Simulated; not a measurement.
## K$_{3}$Sb: short molecular dynamics at 1200 K

Method: DFT PBE, scalar-relativistic, plane waves, PAW. Settings: plane waves to 420 eV, k-mesh 2×2×2 (shifted by 0.5, 0.5, 0.5 steps), Fermi–Dirac smearing 0.1 eV. The mesh is coarse. No spin polarisation.

16 atoms, starting at 1.04 times the perfect crystal's volume (space group Fm-3m, the cell as given, not relaxed at this level); Langevin thermostat at 1200 K (friction 0.005 fs⁻¹), fixed cell; 21 steps of 6 fs. The run is short and not equilibrated. The time step is on the long side.

First frame:

```
K Sb
1.0
     8.60476    0.00000    0.00000
     0.00000   -8.60476    0.00000
     0.00000    0.00000   -8.60476
K Sb
12 4
Cartesian
  4.3024 0.0000 0.0000
  0.0000 -4.3024 0.0000
  0.0000 0.0000 -4.3024
  4.3024 -4.3024 -4.3024
  6.4536 -6.4536 -6.4536
  2.1512 -2.1512 -6.4536
  2.1512 -6.4536 -2.1512
  6.4536 -2.1512 -2.1512
  2.1512 -2.1512 -2.1512
  6.4536 -6.4536 -2.1512
  6.4536 -2.1512 -6.4536
  2.1512 -6.4536 -6.4536
  0.0000 -4.3024 -4.3024
  4.3024 0.0000 -4.3024
  4.3024 -4.3024 0.0000
  0.0000 0.0000 0.0000
```

```yaml
Mean_temperature_over_the_second_half: 731 K
Mean_pressure_over_the_second_half_kinetic_part_included: 1.2 GPa
Mean_potential_energy_above_the_perfect_crystal_as_given_at_volume_ratio_1;_besides_heat_the_difference_comes_from_the_volume_4_%_larger;_its_own_run_had_another_smearing_without_effect_beside_its_gap: 97 meV/atom
Mean-square_drift_of_K_from_first_to_last_step_mean_shift_of_all_atoms_removed: 0.48 Å²
Mean-square_drift_of_Sb_from_first_to_last_step_mean_shift_of_all_atoms_removed: 0.10 Å²
```

Pair distribution functions g(r), second half of the run, up to half the cell's height:

```
r (Å) K-K  K-Sb
 2.95  0.0   0.0
 3.05  0.1   0.0
 3.15  1.0   1.2
 3.25  1.0   1.2
 3.35  1.1   3.2
 3.45  2.1   3.9
 3.55  1.3   2.4
 3.65  1.5   3.8
 3.75  2.7   3.4
 3.85  2.2   2.2
 3.95  1.3   3.2
 4.05  2.3   1.9
 4.15  2.4   1.3
 4.25  1.4   2.1
```

Along the run (potential energy from its first value; pressure with the kinetic part):

| t (fs) | T (K) | ΔE_pot (meV/atom) | P (GPa) |
| --- | --- | --- | --- |
| 0.0 | 1125 | 0.0 | 0.1 |
| 6.0 | 1005 | 1.0 | 0.1 |
| 12.0 | 1026 | 3.7 | 0.1 |
| 18.0 | 1106 | 8.4 | 0.2 |
| 24.0 | 1060 | 15.0 | 0.3 |
| 30.0 | 893 | 23.0 | 0.3 |
| 36.0 | 797 | 32.0 | 0.4 |
| 42.0 | 768 | 41.8 | 0.5 |
| 48.0 | 743 | 51.9 | 0.6 |
| 54.0 | 686 | 61.9 | 0.7 |
| 60.0 | 664 | 71.2 | 0.8 |
| 66.0 | 723 | 80.0 | 0.9 |
| 72.0 | 601 | 87.9 | 1.0 |
| 78.0 | 572 | 93.1 | 1.0 |
| 84.0 | 634 | 95.3 | 1.1 |
| 90.0 | 798 | 96.4 | 1.2 |
| 96.0 | 891 | 98.0 | 1.3 |
| 102.0 | 892 | 100.1 | 1.3 |
| 108.0 | 772 | 101.9 | 1.3 |
| 114.0 | 785 | 103.5 | 1.4 |
| 120.0 | 737 | 105.6 | 1.4 |
| 126.0 | 637 | 107.6 | 1.4 |

Cost: 1 run of about 8 core-minutes (earlier runs that led there not counted), on Arm Neoverse V2 (shared hosts).